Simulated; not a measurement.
Input and command of a calculation (plane waves; scalar-relativistic PAW potentials unless the input names others):

```yaml
crystal:
  lattice:
    - [0.0, 3.5810736199, 3.5810736199]
    - [3.5810736199, 0.0, 3.5810736199]
    - [3.5810736199, 3.5810736199, 0.0]
  atoms:
    - { symbol: K, position: [0.0, 0.0, 0.0], spin: 2.0 }
    - { symbol: I, position: [0.5, 0.5, 0.5] }
basis:
  ecutwfc: 500
kpoints:
  mp_grid: { grid: [6, 6, 6] }
hamiltonian:
  xc: r2scan
scf:
  occupations: { method: gaussian, width: 0.02 }
  max_iter: 75
output:
  forces: true
  eigenvalues: true
  stress: true
```

```bash
dft run input.yaml --threads 1 --pin off --max-ram 2560MiB --backend cpu --events-out ev --progress --plain --runs-dir out
```

Q: What will the program do with this input?

A: The program refuses it, because of a moment without spin polarisation (crystal.atoms[0].spin: not typed → 2.0). Without that key it is accepted.

Abridged log:
```
Error: inconsistent input (magnetization.spin_polarized): false but per-atom `spin:`, `per_species`, `initial_magnetization`, `magnetic_field`, or `spin_locking` is set
```